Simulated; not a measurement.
NbRu, DFT, PBEsol, all-electron LAPW, scalar-relativistic, run on 1 thread of Arm Neoverse V1 on a shared host.

Structure from Materials Project entry mp-11516 (possibly hypothetical), not relaxed further. The listed cell was then made from it by scaling, straining or moving an atom.

Command: `dft run input.yaml --threads 1 --pin off --max-ram 2048MiB --backend cpu --events-out ev --progress --plain --runs-dir out`

```yaml
crystal:
  lattice:
    - [3.2128238059, 0.0, 0.0]
    - [0.0, 3.2128238059, 0.0]
    - [0.0, 0.0, 3.2128238059]
  atoms:
    - { symbol: Nb, position: [0.0, 0.0, 0.0] }
    - { symbol: Ru, position: [0.5, 0.5, 0.5] }
kpoints:
  mp_grid: { grid: [10, 10, 10] }
scf:
  occupations: { method: fermi_dirac, width: 0.03 }
hamiltonian:
  xc: pbesol
  pseudopotentials: { kind: all_electron, lapw: { basis_error: 0.001 } }
output:
  forces: true
  stress: true
  eigenvalues: true
```

Question: How large is the problem that the program sets up?

Answer: 56 irreducible k-points, 257 plane waves at Γ, 33 bands.

Question: Estimate the wall time.

Answer: 19 s of wall time for 10 SCF iterations. Times on shared machines scatter by tens of per cent.

Question: And the same cell and mesh by PAW with the default files, asked for forces, stress, eigenvalues, efg, on the same hardware?

Answer: 3.9 s.
